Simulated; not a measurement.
InP:

```xyz
2
Lattice="0.0000 2.9305 2.9305 2.9305 0.0000 2.9305 2.9305 2.9305 0.0000" Properties=species:S:1:pos:R:3 pbc="T T T"
In    0.0000    0.0000    0.0000
P     4.3957    4.3957    4.3957
```

Base run:

| Property | Result |
| --- | --- |
| Program | unnamed code |
| Functional | RPBE |
| Potentials or basis | all-electron LAPW, scalar-relativistic |
| Cutoff | 244 eV |
| Density cutoff | 978 eV |
| Basis error allowed | 0.001 eV/atom |
| k mesh | 8 × 8 × 8 |
| Occupations | fermi-dirac, width 0.05 eV |
| Spin | no spin polarisation |

Its results: band gap on the k mesh 0.85 eV, direct; pressure 5.2 GPa.

Task: The run is repeated on the same cell with these changes: functional from RPBE to r2SCAN. What comes out?

Result: Band gap on the k mesh 1.16 eV, direct; pressure 1.7 GPa.

r2SCAN gives the wider gap, since meta-GGAs in the generalised Kohn-Sham scheme recover part of the derivative discontinuity.

Caveats: spin-orbit coupling is left out, which moves the levels of the heavy elements.

Not every run made on this cell is shown here.

Wall-clock times with 2 atoms in the input: RPBE band structure, 17 s on one thread of Arm Neoverse V1; r2SCAN band structure, 33 s on one thread of Arm Neoverse N1. Each time covers all that its run computed. The hosts were shared, and the program was a development build.
